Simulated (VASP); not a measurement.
Wanted: the native input for a VASP 6.6.1 run.

| Item | Value |
| --- | --- |
| Task | single point |
| Functional | LDA |
| Potentials or basis | VASP PAW LDA potentials, release 64 (Hg, Se) |
| Cutoff | 520 eV |
| k mesh | 14 × 14 × 14 |
| Occupations | gaussian, width 0.15 eV |
| Spin | no spin polarisation |
| Dipole correction | no |
| Further INCAR settings | ALGO = Fast; EDIFF = 1e-06; NBANDS = 16 |

The structure of HgSe lies in POSCAR:

```
HgSe
1.0
    0.0000000000      2.7593814000      2.9046120000
    2.7593814000      0.0000000000      2.9046120000
    2.7593814000      2.7593814000      0.0000000000
Hg Se
1 1
Direct
    0.0000000000      0.0000000000      0.0000000000
    0.5000000000      0.5000000000      0.5000000000
```

Measurements of this composition are mostly on another form, of space group No. 216.

The cell isn't the ideal one: strain -0.050 along x and y, +0.000 along z, atoms carried along.

These files were run (other wordings do the same):

INCAR

```
ALGO = Fast
EDIFF = 1E-6
ENCUT = 520
ISIF = 2
ISMEAR = 0
LASPH = T
LCHARG = T
LELF = T
LREAL = F
LVHAR = T
LWAVE = F
NBANDS = 16
NELM = 100
PREC = Accurate
SIGMA = 0.15
```

KPOINTS

```
k-points
0
Gamma
  14 14 14
```

Potentials or basis: VASP PAW LDA potentials, release 64 (Hg, Se).

Launch:

```console
$ cat potpaw_LDA.64/Hg/POTCAR potpaw_LDA.64/Se/POTCAR > POTCAR
$ mpirun -np 1 vasp_std > vasp.out
```

It gave:

| Quantity | Value |
| --- | --- |
| Pressure | 1.0 GPa |
| Band gap on the k mesh | none (metal or under the smearing width) |

It took 89 s on 1 thread of Intel(R) Xeon(R) Platinum 8488C (Sapphire Rapids), on a shared host, peak memory 0.29 GiB.
